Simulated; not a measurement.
# LaHg, one cell by several methods

```
CELL_PARAMETERS angstrom
3.89794 0.00000 0.00000
0.00000 3.89794 0.00000
0.00000 0.00000 3.89794
ATOMIC_POSITIONS crystal
La 0.50000 0.50000 0.50000
Hg 0.00000 0.00000 0.00000
```

Atoms are numbered in the order listed.

Structure from Materials Project entry mp-734 (possibly hypothetical), not relaxed further.

Spin–orbit coupling is left out, though it moves levels of the heavy atoms by tenths of an eV or more.

Methods: DFT, r2SCAN, PAW with the program's default frozen-core files, scalar-relativistic; DFT, r2SCAN, all-electron LAPW, scalar-relativistic.

For PAW: a Γ-centred 9×9×9 k mesh, Fermi–Dirac smearing of 0.05 eV, cutoff 500 eV, no spin polarisation; the PAW files were made with PBE, and the program remakes their frozen cores for this functional. LAPW targets a basis error of 1 meV/atom. The runs share mesh, smearing and spin set-up. Plane-wave (PAW) pressures include the program's estimate of the Pulay term.

Stress and pressure are positive in compression.

Levels count from the Fermi level.

PAW results:

```tsv
quantity	PAW
pressure (GPa)	0.15
highest filled level at X (eV)	-0.072
lowest empty level at X (eV)	0.890
highest filled level at M (eV)	-5.056
lowest empty level at M (eV)	0.093
```

Task: What does all-electron LAPW give for the same quantities?

Result: 
```csv
quantity,LAPW
pressure (GPa),0.17
highest filled level at X (eV),-0.074
lowest empty level at X (eV),0.888
highest filled level at M (eV),-5.058
lowest empty level at M (eV),0.098
```

Time and hardware: of two timed runs behind this (inputs of 2 atoms), the shorter took 14 s of wall time and the longer 23 s, on one thread (processor not recorded). The program was a development build.
